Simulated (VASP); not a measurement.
# Mg: convergence, equation of state

Mg, Fm-3m (no. 225), 1 atom in the cell. PBE; PAW potentials Mg_GW (PBE set). VASP 6.6.1.

Wanted: equilibrium volume within 2.5 %; bulk modulus within 12.5 %.

What the run is for: choice of potentials; Volumes (times the given one): 0.91, 0.94, 0.97, 1, 1.03, 1.06, 1.09.

## Potentials and cutoff

| Potentials and cutoff | Equilibrium volume (Å³/atom) | Bulk modulus (GPa) | Time (s) |
|---|---|---|---|
| Mg_sv_GW, ENCUT 690 | 23.1 | 35.34 | 71 |
| Mg_sv, ENCUT 760 | 23.13 | 35.34 | 75 |
| Mg_pv, ENCUT 650 | 23.11 | 35.57 | 52 |
| Mg, ENCUT 450 | 23.03 | 36.01 | 19 |
| Mg_GW, ENCUT 450 | 23.03 | 35.97 | 18 |

## Question

For each series: keep the first row unless others stay within the tolerance and take at least 30 % less time, and then take the fastest.

## Answer

- Potentials and cutoff: Mg_GW, ENCUT 450

## All choices together

| Input | Equilibrium volume (Å³/atom) | Bulk modulus (GPa) | Time (s) |
|---|---|---|---|
| chosen settings | 23.03 | 35.97 | 18 |
| reference settings throughout | 23.1 | 35.34 | 71 |

The tolerance is met.

## The input

INCAR:
```
SYSTEM = Mg
GGA = PE
ISMEAR = 1
SIGMA = 0.1
LWAVE = .FALSE.
LCHARG = .FALSE.
ISIF = 2
NSW = 0
ENCUT = 450
PREC = Accurate
LASPH = .TRUE.
LREAL = .FALSE.
ALGO = Normal
EDIFF = 1E-7
NELM = 120
GGA_COMPAT = .FALSE.
```

KPOINTS:
```
k-points
0
Gamma
  13 13 13
```

POSCAR.step1:
```
Mg
1.0
    0.0000000000      2.1748010085      2.1748010085
    2.1748010085      0.0000000000      2.1748010085
    2.1748010085      2.1748010085      0.0000000000
Mg
1
Direct
    0.0000000000      0.0000000000      0.0000000000
```

POSCAR.step2:
```
Mg
1.0
    0.0000000000      2.1984420020      2.1984420020
    2.1984420020      0.0000000000      2.1984420020
    2.1984420020      2.1984420020      0.0000000000
Mg
1
Direct
    0.0000000000      0.0000000000      0.0000000000
```

POSCAR.step3:
```
Mg
1.0
    0.0000000000      2.2215851975      2.2215851975
    2.2215851975      0.0000000000      2.2215851975
    2.2215851975      2.2215851975      0.0000000000
Mg
1
Direct
    0.0000000000      0.0000000000      0.0000000000
```

POSCAR.step4:
```
Mg
1.0
    0.0000000000      2.2442560000      2.2442560000
    2.2442560000      0.0000000000      2.2442560000
    2.2442560000      2.2442560000      0.0000000000
Mg
1
Direct
    0.0000000000      0.0000000000      0.0000000000
```

POSCAR.step5:
```
Mg
1.0
    0.0000000000      2.2664778016      2.2664778016
    2.2664778016      0.0000000000      2.2664778016
    2.2664778016      2.2664778016      0.0000000000
Mg
1
Direct
    0.0000000000      0.0000000000      0.0000000000
```

POSCAR.step6:
```
Mg
1.0
    0.0000000000      2.2882721944      2.2882721944
    2.2882721944      0.0000000000      2.2882721944
    2.2882721944      2.2882721944      0.0000000000
Mg
1
Direct
    0.0000000000      0.0000000000      0.0000000000
```

POSCAR.step7:
```
Mg
1.0
    0.0000000000      2.3096591555      2.3096591555
    2.3096591555      0.0000000000      2.3096591555
    2.3096591555      2.3096591555      0.0000000000
Mg
1
Direct
    0.0000000000      0.0000000000      0.0000000000
```

Commands (each step's output is kept before the next begins):
```
cat potpaw_PBE.64/Mg_GW/POTCAR > POTCAR
cp POSCAR.step1 POSCAR
mpirun -np 1 vasp_std > vasp.out
cp POSCAR.step2 POSCAR
mpirun -np 1 vasp_std > vasp.out
cp POSCAR.step3 POSCAR
mpirun -np 1 vasp_std > vasp.out
cp POSCAR.step4 POSCAR
mpirun -np 1 vasp_std > vasp.out
cp POSCAR.step5 POSCAR
mpirun -np 1 vasp_std > vasp.out
cp POSCAR.step6 POSCAR
mpirun -np 1 vasp_std > vasp.out
cp POSCAR.step7 POSCAR
mpirun -np 1 vasp_std > vasp.out
```

Limits: Total energies under different potentials can't be compared; the cell and the gap can.

The chosen input took VASP 6.6.1 18 s on 1 core (Intel Xeon 6975P-C (Granite Rapids)), a shared host.
